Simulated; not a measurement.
**Relaxing SrCd**

Computed with an electronic-structure code, DFT PBE, scalar-relativistic, plane waves, PAW. Settings: 420 eV cutoff, 12×12×8 k-mesh, Gaussian smearing of 0.10 eV, no spin polarisation.

What was changed in BaSr: Ba → Cd on all its sites, cell and atoms relaxed.

Input:

```yaml
crystal:
  lattice:
    - [2.1650921233, -3.0064803562, 0.0]
    - [2.1650921233, 3.0064803562, 0.0]
    - [0.0, 0.0, 5.9938629092]
  atoms:
    - { symbol: Cd, position: [0.0, 0.0, 0.0] }
    - { symbol: Sr, position: [0.5, 0.5, 0.5] }
basis:
  ecutwfc: 420
kpoints:
  mp_grid: { grid: [12, 12, 8] }
hamiltonian:
  xc: pbe
scf:
  occupations: { method: gaussian, width: 0.1 }
output:
  forces: true
  stress: true
  eigenvalues: true
relax:
  adjacent_minimum: "off"
  f_tol: 0.01
  max_steps: 60
  cell: { stress_tol: 0.1 }
```

F is the free energy. Steps run on the plane waves of an earlier cell, but the last one, and at times one on the way, on a freshly chosen basis, so a repeated geometry can differ a little in energy.

Steps:

| step | F − F(1) (eV) | largest force component (eV/Å) | V (Å³/atom) | P (GPa) |
| --- | --- | --- | --- | --- |
| 1 | 0.0000 | 0.000 | 39.016 | -1.39 |
| 2 | -0.1190 | 0.000 | 37.762 | -1.01 |
| 3 | -0.2227 | 0.000 | 36.474 | -0.50 |
| 4 | -0.3307 | 0.000 | 35.739 | -0.45 |
| 5 | -0.4355 | 0.000 | 34.404 | 0.02 |
| 6 | -0.5280 | 0.000 | 33.452 | 0.32 |
| 7 | -0.5791 | 0.000 | 33.060 | 0.14 |
| 8 | -0.5836 | 0.000 | 32.961 | -0.02 |
| 9 | -0.5838 | 0.000 | 32.870 | -0.01 |
| 10 | -0.6147 | 0.000 | 32.870 | 0.75 |
| 11 | -0.6310 | 0.000 | 33.393 | 0.28 |
| 12 | -0.6380 | 0.000 | 33.499 | 0.16 |
| 13 | -0.6392 | 0.000 | 33.706 | -0.01 |
| 14 | -0.6402 | 0.000 | 33.651 | 0.00 |
| 15 | -0.6401 | 0.000 | 33.666 | -0.01 |
| 16 | -0.6403 | 0.000 | 33.666 | -0.01 |

Relaxed structure:

```xyz
2
Lattice="2.8956 -2.8960 0.0000 2.8956 2.8960 0.0000 0.0000 0.0000 4.0148" Properties=species:S:1:pos:R:3 pbc="T T T"
Cd    0.0000    0.0000    0.0000
Sr    2.8956    0.0000    2.0074
```

The structure is tetragonal, space group P4/mmm (No. 123). The conventional cell has a = 4.095 Å, b = 4.095 Å, c = 4.015 Å, α = 90.00°, β = 90.00°, γ = 90.00°. Cd (site symmetry 4/mmm) is surrounded by 8 Sr at 3.52 Å and 6 Cd at 4.01 to 4.10 Å. Around Sr (site symmetry 4/mmm) lie 8 Cd at 3.52 Å and 6 Sr at 4.01 to 4.10 Å.

The run converged. The run took about 110 core-seconds.